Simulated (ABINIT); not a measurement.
Crystal: TlI.

```
CELL_PARAMETERS angstrom
4.19800 0.00000 0.00000
0.00000 4.19800 0.00000
0.00000 0.00000 4.19800
ATOMIC_POSITIONS crystal
Tl 0.00000 0.00000 0.00000
I 0.50000 0.50000 0.50000
```

| Property | Result |
| --- | --- |
| Program | ABINIT 10.8.3 (patched build) |
| Task | relaxation of cell and atoms |
| Functional | PBE |
| Potentials or basis | JTH PAW PBE v2.0 |
| Cutoff | 599 eV |
| k mesh | 4 × 4 × 4 |
| Occupations | fermi-dirac, width 0.05 eV |
| Spin | no spin polarisation |

At the start: pressure 1.3 GPa; volume 36.99 Å³/atom.

Problem. How do energy, volume and symmetry change on relaxing?

Solution. Over 5 steps the energy falls by 10.2 meV/atom and the volume is 39.60 Å³/atom (+7.0 %); space group Pm-3m (No. 221, to 0.05 Å).

The path:
```csv
step,energy change (eV),largest force (eV/Å),pressure (GPa),volume (Å³)
1,0.0000,0.0000,1.34,73.98
2,-0.0025,0.0000,1.25,74.29
3,-0.0203,0.0000,0.11,78.69
4,-0.0204,0.0000,0.01,79.14
5,-0.0204,0.0000,0.00,79.20
```

Final structure:
```cif
data_structure
_symmetry_space_group_name_H-M 'P 1'
_symmetry_Int_Tables_number 1
_cell_length_a 4.2944
_cell_length_b 4.2944
_cell_length_c 4.2944
_cell_angle_alpha 90.000
_cell_angle_beta 90.000
_cell_angle_gamma 90.000
_cell_volume 79.20
loop_
_atom_site_label
_atom_site_type_symbol
_atom_site_fract_x
_atom_site_fract_y
_atom_site_fract_z
_atom_site_occupancy
Tl1 Tl 0.00000 0.00000 0.00000 1
I1 I 0.50000 0.50000 0.50000 1
```

The PBE cell relaxation behind this (2 atoms in its input) took 55 s on one thread of Arm Neoverse V2. Command: `abinit run.abi > log 2>&1`. The host was shared with other jobs, which can slow a run.
